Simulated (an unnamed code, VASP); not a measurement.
This is a calculation of CuCl for the unnamed code.

input.yaml

```yaml
crystal:
  lattice:
    - [3.91, 0.0, 0.0]
    - [-1.955, 3.3861593288, 0.0]
    - [0.0, 0.0, 6.42]
  atoms:
    - { symbol: Cu, position: [0.6666666667, 0.3333333333, 0.5] }
    - { symbol: Cu, position: [0.3333333333, 0.6666666667, 0.0] }
    - { symbol: Cl, position: [0.6666666667, 0.3333333333, 0.885] }
    - { symbol: Cl, position: [0.3333333333, 0.6666666667, 0.385] }
hamiltonian:
  xc: pbe
  pseudopotentials: { kind: paw }
kpoints:
  mp_grid: { grid: [8, 8, 4] }
scf:
  occupations: { method: fermi_dirac, width: 0.05 }
output:
  forces: true
  stress: true
  eigenvalues: true
```

Potentials or basis: unnamed-code PAW.

Run with:

```console
$ dft run input.yaml --threads 2 --pin off --max-ram 5120MiB --backend cpu --events-out ev --progress --plain --runs-dir out
```

Question: Translate it to VASP 6.6.1. Potentials there: VASP PAW PBE potentials, release 64 (Cu, Cl).

Answer: As run (the cutoff follows the program's own potentials):

File INCAR:

```
PREC = Accurate
ENCUT = 520
EDIFF = 1E-7
ISMEAR = -1
SIGMA = 0.05
LREAL = False
LASPH = True
NELM = 60
ALGO = Normal
ISIF = 2
LWAVE = False
LCHARG = False
GGA = PE
NBANDS = 26
```

File KPOINTS:

```
regular mesh
0
Gamma
  8 8 4
```

File POSCAR:

```
CuCl
1.0
    3.9100000000      0.0000000000      0.0000000000
   -1.9550000000      3.3861593288      0.0000000000
    0.0000000000      0.0000000000      6.4200000000
Cu Cl
2 2
Direct
    0.6666666667      0.3333333333      0.5000000000
    0.3333333333      0.6666666667      0.0000000000
    0.6666666667      0.3333333333      0.8850000000
    0.3333333333      0.6666666667      0.3850000000
```

Potentials or basis: VASP PAW PBE potentials, release 64 (Cu, Cl).

Launch:

```bash
$ cat potpaw_PBE.64/Cu/POTCAR potpaw_PBE.64/Cl/POTCAR > POTCAR
$ mpirun -np 1 vasp_std > vasp.out
```

Both were run:

|  | VASP | unnamed code | unnamed code less VASP |
| --- | --- | --- | --- |
| gap on the k mesh at the Fermi level (eV) | 0.44 | 0.44 | -0.003 |
| least direct gap on the mesh (eV) | 0.44 | 0.44 | -0.003 |
| pressure (GPa) | -2.4 | -2.4 | -0.04 |
| largest component of the traceless stress (GPa) | 0.30 | 0.28 | -0.025 |
| rms of the force components (eV/Å) | 0.027 | 0.025 | -0.0017 |

Atom by atom the forces differ by 0.002 eV/Å (rms over components). The two sets of potentials don't hold the same shells in valence.

A hybrid or GW would open this gap; PBE tends to underestimate it.

How long it took:

|  | unnamed code | VASP |
| --- | --- | --- |
| wall time | 5.5 s | not given |
| run on | 2 threads | 1 core |
| processor | Intel Xeon at 2.7 GHz | Intel Xeon Platinum 8375C (Ice Lake) |
| launch command | `dft run input.yaml --threads 2 --pin off --max-ram 5120MiB --backend cpu --events-out ev --progress --plain --runs-dir out` | `mpirun -np 1 vasp_std > vasp.out` |

Each run was timed once on a host shared with other jobs, which can slow it. A run may also have computed things that aren't shown. The unnamed code was a development build. These times show the scale of the cost.
